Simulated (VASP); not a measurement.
Wanted: the native input for a VASP 6.6.1 run.

```
Task                   : electric field gradients
Functional             : PBE
Potentials or basis    : VASP PAW PBE potentials, release 64 (Hg, Se)
Cutoff                 : 520 eV
k mesh                 : 8 × 8 × 8
Occupations            : fermi-dirac, width 0.01 eV
Spin                   : no spin polarisation
Dipole correction      : no
Further INCAR settings : ALGO = Normal; EDIFF = 1e-08; NBANDS = 16
```

The structure of HgSe lies in POSCAR:

```
HgSe
1.0
    0.0000000000      3.0759519500      3.0759519500
    3.0759519500      0.0000000000      3.0759519500
    3.0759519500      3.0759519500      0.0000000000
Hg Se
1 1
Direct
    0.0000000000      0.0000000000      0.0000000000
    0.7500000000      0.7500000000      0.7500000000
```

The cell isn't the ideal one: volume scaled by 1.04, crystal datasets.

The input as run:

INCAR

```
ALGO = Normal
EDIFF = 1E-8
ENCUT = 520
GGA = PE
ISIF = 2
ISMEAR = -1
LASPH = True
LCHARG = False
LEFG = True
LREAL = False
LWAVE = False
NBANDS = 16
NELM = 80
PREC = Accurate
SIGMA = 0.01
```

KPOINTS

```
k-points
0
Gamma
  8 8 8
```

Potentials or basis: VASP PAW PBE potentials, release 64 (Hg, Se).

The run is started by

```console
$ cat potpaw_PBE.64/Hg/POTCAR potpaw_PBE.64/Se/POTCAR > POTCAR
$ mpirun -np 1 vasp_std > vasp.out
```

Results of the run:

```yaml
Pressure: 2.8 GPa
Band_gap_on_the_k_mesh: none (metal or under the smearing width)
```

It took 9.4 s on 1 thread of Intel(R) Xeon(R) 6975P-C (Granite Rapids), on a shared host, peak memory 0.18 GiB.
